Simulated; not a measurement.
# YbCu2Si2 (I4/mmm): reference runs

Aim: a first look at YbCu2Si2 with PBE, on the cell as given and on a disturbed one.

All numbers are computed with an electronic-structure code; they aren't measurements. Logs are shortened: lines on timing, memory, paths and dates and some standing lists are left out, and cuts for length are marked.

## (1) Starting point

It takes space group I4/mmm (No. 139, tetragonal). The conventional cell has a = 4.037 Å, b = 4.037 Å, c = 9.803 Å, α = 90.00°, β = 90.00°, γ = 90.00°. Yb (site symmetry 4/mmm) is surrounded by 8 Si at 3.08 Å and 8 Cu at 3.17 Å. Around Cu (site symmetry -4m2) lie 4 Si at 2.39 Å. Around Si (site symmetry 4mm) lie 1 Si at 2.34 Å and 4 Cu at 2.39 Å.

The cell comes from a database or a generator and needn't be the stable form of this composition.

## (2) Single point, PBE, collinear spin, ferromagnetic start

File input.yaml:

```yaml
crystal:
  lattice:
    - [-2.018301, 2.018301, 4.901601]
    - [2.018301, -2.018301, 4.901601]
    - [2.018301, 2.018301, -4.901601]
  atoms:
    - { symbol: Yb, position: [0.0, 0.0, 0.0], spin: 1.0 }
    - { symbol: Cu, position: [0.25, 0.75, 0.5], spin: 0.6 }
    - { symbol: Cu, position: [0.75, 0.25, 0.5], spin: 0.6 }
    - { symbol: Si, position: [0.38076, 0.38076, 0.0] }
    - { symbol: Si, position: [0.61924, 0.61924, 0.0] }
hamiltonian:
  xc: pbe
  pseudopotentials: { kind: paw }
magnetization:
  spin_polarized: true
kpoints:
  mp_grid: { grid: [9, 9, 9] }
scf:
  occupations: { method: fermi_dirac, width: 0.05 }
output:
  forces: true
  stress: true
  eigenvalues: true
```

Potentials or basis: built-in PAW.

Started as:

```bash
$ dft run input.yaml --threads 2 --pin off --max-ram 5120MiB --backend cpu --events-out ev --progress --plain --runs-dir out
```

Standard output:

```text
Warning: where an SCF of this run starts from atoms to list the orders of its open shells, Yb (site 0, from 0) starts with 0.44 μB on its 4f shell and 0.44 μB on its 5d shell, in the place of the 1.00 μB that the deck gives it: its open shells can hold no more by Hund's first rule. To start from spheres of the given moment, type scf.initial_density.shell_occupations: []
Warning: RAYON_NUM_THREADS=2 ignored (pool sized by the plan → 2); use --threads N
Engine: dft, x86_64-unknown-linux-gnu
Pseudopotentials: kind: paw
Pseudopotential: Yb, paw, valence charge 24, recommended cutoff 420 eV (normal), Yb.paw
Pseudopotential: Cu, paw, valence charge 19, recommended cutoff 420 eV (normal), Cu.paw
Pseudopotential: Si, paw, valence charge 4, recommended cutoff 420 eV (normal), Si.paw
Functional definition: PBE
  parameter kappa = 0.804
  parameter beta = 0.06672455060314922
  exchange = pbe_x(kappa = kappa, mu = beta*pi^2/3)
  correlation = pbe_c(beta = beta)
Crystal: 5 atoms, lattice volume = 79.867 Å³
Basis set: ecut = 420 eV, 1581 PW (Γ), exchange–correlation on 80×80×80 points (8 copies of the dense FFT grid, shifted against one another)
Bands: 44, of which v1, the nominal top of the filled ones, is band 35 counted from 1 (34 counted from 0)
Symmetry: 16 space group operations
Space group: I4/mmm (ITA 139), of the structure as read, at distance tolerance 4.3e-5 Å
Magnetic group: BNS 139.531 (UNI 1191), of the structure as read, at distance tolerance 4.3e-5 Å
k-points: 75 of 729
Non-local potential: Yb, projectors of the file, l = 0: 3, l = 1: 2, l = 2: 2, l = 3: 3
Non-local potential: Cu, projectors of the file, l = 0: 3, l = 1: 2, l = 2: 3, l = 3: 1
Non-local potential: Si, projectors of the file, l = 0: 2, l = 1: 2, l = 2: 2
PAW form: soft (Blöchl's): semilocal exchange-correlation on the pseudo side does not see the compensation charge
[... 30 lines left out ...]
SCF converged after 17 iterations
Magnetization: 0.0000 μB (35.0000 up, 35.0000 down)
Absolute magnetization: 0.0000 μB (∫|ρ↑−ρ↓|, with the PAW one-centre terms)
Spin contamination: 0.0000 ħ² per cell (⟨S²⟩ above its minimum at these occupations)
Per-site moments (μB) at R_I (Å): [(1.1282008147182977e-6, 1.2723123745381584), (7.799564537013877e-7, 0.9862737107891612), (7.799564539054944e-7, 0.9862737107891612), (6.121417481988895e-7, 0.9643703903460001), (6.12141748351808e-7, 0.9643703903460001)]
Free energy (F): -28319.444279 eV
Harris-Foulkes:  -28319.444279 eV  (|F-HF|=4.58e-9)
Internal energy: -28319.414609 eV  (E = F + TS)
E sigma→0 (E₀):  -28319.429444 eV
Entropy (-TS):   -0.029669 eV (-5.934 meV/atom)
Fermi energy:    13.424997 eV
--- Per-component energies (eV) ---
  E_band       = -737.197880
  E_kinetic    = 1042.376793
  E_local      = -16132.429412  (includes V_loc(G=0)·N_el)
  E_nonlocal   = 1361.174841
  E_hartree    = 7148.251996
  E_xc         = -458.541098
  E_vxc        = -535.711279  (∫ρ·V_xc dr)
  E_paw        = -11691.967172  (= ΣΔE_a)
  E_vpaw       = -769.120465  (= ΣTr[D̂ρ^β])
  E_aug_tail   = 0.000611  (compensation charges beyond the density's cutoff)
  E_ewald      = -9588.281168
  E_smearing   = -0.029669  (= −TS)
  E_closure    = -0.000000  (closes the sum)
  Σ components = -28319.444279   (vs F -28319.444279, Δ=0.00e0)
--- Forces (eV/Å), atoms counted from 1 ---
  atom   1  Yb    -0.00000000     0.00000000     0.00000000
  atom   2  Cu     0.00000000    -0.00000000     0.00000000
  atom   3  Cu     0.00000000     0.00000000     0.00000000
  atom   4  Si     0.00000000    -0.00000000     0.01216895
  atom   5  Si     0.00000000    -0.00000000    -0.01216895
  max |Σ_I F_I| component: 3.47e-17 eV/Å
--- Stress (GPa, compression-positive) ---
       -1.352869       0.000000       0.000000
        0.000000      -1.352869       0.000000
       -0.000000      -0.000000       1.193417
  P = ⅓ Tr σ = -0.5041 GPa (-5.041 kbar)
--- Band table (eV; the first three rows and the last of 150) ---
  k-point 0 ↑: bands = ["-99.8470", "-99.8453", "-57.2186", "-57.2162", "-57.2072", "-57.2072", "-57.1937", "-57.1937", "-37.7934", "-10.1122", "-10.0717", "-10.0717", "2.3701", "6.6749", "7.5554", "9.1545", "9.1545", "9.3037", "10.0356", "10.0460", "10.0460", "10.1884", "10.4330", "10.5109", "10.8517", "11.9258", "11.9258", "12.9106", "12.9106", "13.0304", "13.0561", "13.1231", "13.1231", "13.1353", "13.5016", "14.4811", "14.4811", "16.0136", "16.9964", "17.0764", "17.3423", "18.9268", "20.0927", "20.0927"]
  k-point 1 ↑: bands = ["-99.8469", "-99.8454", "-57.2185", "-57.2164", "-57.2073", "-57.2055", "-57.1955", "-57.1936", "-37.7930", "-10.1099", "-10.0834", "-10.0809", "2.5866", "6.6423", "7.7142", "8.9703", "9.2106", "9.3806", "9.7416", "9.9399", "10.1596", "10.3716", "10.4291", "10.4722", "10.5166", "11.6864", "11.8396", "12.6595", "12.8228", "13.0678", "13.0798", "13.1014", "13.1210", "13.1220", "13.1381", "13.6546", "15.5023", "17.0179", "17.0184", "17.3037", "18.6337", "18.8702", "20.0717", "20.1610"]
  k-point 2 ↑: bands = ["-99.8466", "-99.8457", "-57.2181", "-57.2167", "-57.2077", "-57.2012", "-57.1998", "-57.1933", "-37.7920", "-10.1105", "-10.1043", "-10.1042", "3.1639", "6.5874", "7.9146", "8.7744", "9.2468", "9.3685", "9.5139", "9.6062", "10.0925", "10.2313", "10.2398", "10.3131", "10.6869", "11.5191", "11.6718", "12.0081", "12.4899", "13.0550", "13.0775", "13.1066", "13.1080", "13.1161", "13.1351", "13.1792", "17.1565", "17.2186", "17.4221", "17.8911", "18.5914", "18.9115", "19.1383", "20.1132"]
  k-point 74 ↓: bands = ["-99.8469", "-99.8453", "-57.2185", "-57.2163", "-57.2068", "-57.2068", "-57.1941", "-57.1941", "-37.7931", "-10.1207", "-10.0837", "-10.0706", "3.7967", "4.0261", "8.3960", "9.1823", "9.2005", "9.3547", "9.6454", "9.7259", "9.8728", "10.0241", "10.4029", "10.7098", "11.0831", "11.8322", "12.9633", "13.0243", "13.0537", "13.0592", "13.0807", "13.1187", "13.2285", "13.4715", "13.9762", "15.3890", "15.8362", "16.1498", "16.8712", "17.0429", "17.1002", "18.5596", "18.6764", "18.9641"]
```

Run time: 23 s. Hardware: 2 threads of AMD EPYC 7B13 (Zen 3), shared host; peak memory 0.75 GiB.

Results:

- Free energy: -28319.4443 eV
- Pressure: -0.5 GPa
- Largest force: 0.012 eV/Å
- Band gap on the k mesh: none (metal or under the smearing width)
- Net moment: 0.00 μB per cell
- Absolute moment: 0.00 μB per cell

Forces on the atoms (eV/Å):
```
Yb   0.000  0.000  0.000
Cu   0.000  0.000  0.000
Cu   0.000  0.000  0.000
Si   0.000  0.000  0.012
Si   0.000  0.000 -0.012
```

Stress tensor (GPa, compression positive):
```
-1.35  0.00  0.00
 0.00 -1.35  0.00
 0.00  0.00  1.19
```

Levels at points of the mesh, in eV from the Fermi level:
Spin up:
```
           k point  band 31  band 32  band 33  band 34  band 35  band 36  band 37  band 38  band 39  band 40
(0.00, 0.00, 0.00)    -0.37    -0.30    -0.30    -0.29     0.08     1.06     1.06     2.59     3.57     3.65
```
Spin down:
```csv
k point,band 32,band 33,band 34,band 35,band 36,band 37,band 38,band 39
"(0.00, 0.00, 0.00)",-0.30,-0.30,-0.29,0.08,1.06,1.06,2.59,3.57
```

Caveat: spin-orbit coupling is left out, which moves the levels of the heavy elements; without U or exact exchange the f levels are misplaced, which can close gaps and shift moments and volumes; the starting moments weren't kept.

## (3) Single point, PBE, collinear spin, ferromagnetic start (atoms moved at random, drawn with an rms of 0.05 Å)

File input.yaml:

```yaml
crystal:
  lattice:
    - [-2.018301, 2.018301, 4.901601]
    - [2.018301, -2.018301, 4.901601]
    - [2.018301, 2.018301, -4.901601]
  atoms:
    - { symbol: Yb, position: [0.012245, 0.006837, 0.017868], spin: 1.0 }
    - { symbol: Cu, position: [0.259935, 0.74281, 0.506221], spin: 0.6 }
    - { symbol: Cu, position: [0.753109, 0.234898, 0.493916], spin: 0.6 }
    - { symbol: Si, position: [0.373152, 0.379383, -0.000658] }
    - { symbol: Si, position: [0.615954, 0.633011, 0.005312] }
hamiltonian:
  xc: pbe
  pseudopotentials: { kind: paw }
magnetization:
  spin_polarized: true
kpoints:
  mp_grid: { grid: [9, 9, 9] }
scf:
  occupations: { method: fermi_dirac, width: 0.05 }
output:
  forces: true
  stress: true
  eigenvalues: true
```

Potentials or basis: built-in PAW.

Started as:

```bash
$ dft run input.yaml --threads 2 --pin off --max-ram 5120MiB --backend cpu --events-out ev --progress --plain --runs-dir out
```

Standard output:

```text
Warning: where an SCF of this run starts from atoms to list the orders of its open shells, Yb (site 0, from 0) starts with 0.44 μB on its 4f shell and 0.44 μB on its 5d shell, in the place of the 1.00 μB that the deck gives it: its open shells can hold no more by Hund's first rule. To start from spheres of the given moment, type scf.initial_density.shell_occupations: []
Warning: RAYON_NUM_THREADS=2 ignored (pool sized by the plan → 2); use --threads N
[... 8 set-up lines as earlier in the session ...]
[... 69 lines left out ...]
--- Forces (eV/Å), atoms counted from 1 ---
  atom   1  Yb    -0.05744180    -0.25520841    -0.11553307
  atom   2  Cu     0.17763937    -0.39658168     0.12572062
  atom   3  Cu     0.59532143    -0.15778854     0.21393930
  atom   4  Si    -0.11224356     0.28458509     0.54570729
  atom   5  Si    -0.60327725     0.52499499    -0.76983392
  max |Σ_I F_I| component: 1.82e-6 eV/Å
--- Stress (GPa, compression-positive) ---
        0.012875       0.126542       0.690123
        0.126542      -0.353329      -0.348853
        0.690123      -0.348854       0.550566
  P = ⅓ Tr σ = 0.0700 GPa (0.700 kbar)
--- Band table (eV; the first three rows and the last of 730) ---
  k-point 0 ↑: bands = ["-99.9086", "-99.9012", "-57.3049", "-57.2889", "-57.2635", "-57.2533", "-57.2421", "-57.2347", "-37.7757", "-10.0983", "-10.0535", "-10.0531", "2.3826", "6.5853", "7.6035", "9.0557", "9.0979", "9.2626", "9.9360", "9.9511", "10.0255", "10.1525", "10.3566", "10.5444", "10.7876", "11.8445", "11.8489", "12.9479", "12.9544", "13.0534", "13.0821", "13.1476", "13.1478", "13.1596", "13.5328", "14.5939", "14.6474", "15.9335", "16.8720", "17.1408", "17.4346", "19.0122", "20.0496", "20.0527"]
  k-point 1 ↑: bands = ["-99.9085", "-99.9012", "-57.3046", "-57.2890", "-57.2639", "-57.2529", "-57.2415", "-57.2356", "-37.7753", "-10.0960", "-10.0649", "-10.0625", "2.6006", "6.5514", "7.7635", "8.9145", "9.1259", "9.3341", "9.6406", "9.8894", "10.1075", "10.2908", "10.3849", "10.4484", "10.5077", "11.6157", "11.7542", "12.7198", "12.8887", "13.0909", "13.1041", "13.1326", "13.1450", "13.1491", "13.1615", "13.7476", "15.6034", "16.9043", "16.9573", "17.3785", "18.7044", "18.9664", "19.9999", "20.1297"]
  k-point 2 ↑: bands = ["-99.9085", "-99.9013", "-57.3042", "-57.2891", "-57.2647", "-57.2519", "-57.2404", "-57.2372", "-37.7743", "-10.0924", "-10.0904", "-10.0849", "3.1877", "6.4907", "7.9563", "8.7421", "9.1346", "9.2960", "9.4709", "9.5430", "10.0379", "10.1504", "10.1800", "10.3429", "10.6432", "11.4539", "11.5878", "12.0853", "12.5680", "13.0815", "13.0992", "13.1315", "13.1328", "13.1407", "13.1581", "13.2109", "17.0843", "17.3367", "17.3914", "17.9117", "18.6934", "18.8180", "19.0799", "20.0671"]
  k-point 364 ↓: bands = ["-99.9084", "-99.9013", "-57.3049", "-57.2885", "-57.2614", "-57.2554", "-57.2425", "-57.2348", "-37.7737", "-10.1210", "-10.0894", "-10.0827", "3.7172", "6.0314", "8.1271", "8.6228", "8.9810", "9.4269", "9.5111", "9.5474", "9.9074", "10.0553", "10.0935", "10.1461", "10.5600", "11.0696", "11.6796", "12.2027", "12.9114", "13.0862", "13.1108", "13.1246", "13.1313", "13.1471", "13.1839", "13.2824", "16.0777", "17.0561", "17.7505", "17.9155", "18.4425", "19.4349", "19.7405", "20.3446"]
```

Wall time 3.8 min (2 threads of AMD EPYC 7B13 (Zen 3), shared host); peak memory 1.8 GiB.

Results:

```yaml
Free_energy: -28319.3636 eV
Pressure: 0.1 GPa
Largest_force: 1.110 eV/Å
Band_gap_on_the_k_mesh: none (metal or under the smearing width)
Net_moment: 0.00 μB per cell
Absolute_moment: 0.00 μB per cell
```

Forces in eV/Å, atoms in the order of the input:
```
Yb  -0.057 -0.255 -0.116
Cu   0.178 -0.397  0.126
Cu   0.595 -0.158  0.214
Si  -0.112  0.285  0.546
Si  -0.603  0.525 -0.770
```

Stress tensor (GPa, compression positive):
```
 0.01  0.13  0.69
 0.13 -0.35 -0.35
 0.69 -0.35  0.55
```

Levels at points of the mesh, in eV from the Fermi level:
Spin up:
```
           k point  band 32  band 33  band 34  band 35  band 36  band 37  band 38  band 39
(0.00, 0.00, 0.00)    -0.31    -0.31    -0.29     0.08     1.14     1.19     2.48     3.42
```
Spin down:
```tsv
k point	band 31	band 32	band 33	band 34	band 35	band 36	band 37	band 38	band 39	band 40
(0.00, 0.00, 0.00)	-0.37	-0.31	-0.31	-0.29	0.08	1.14	1.19	2.48	3.42	3.69
```

Caveat: spin-orbit coupling is left out, which moves the levels of the heavy elements; without U or exact exchange the f levels are misplaced, which can close gaps and shift moments and volumes; the starting moments weren't kept. The state reached can hang on the start; a lower one may exist.
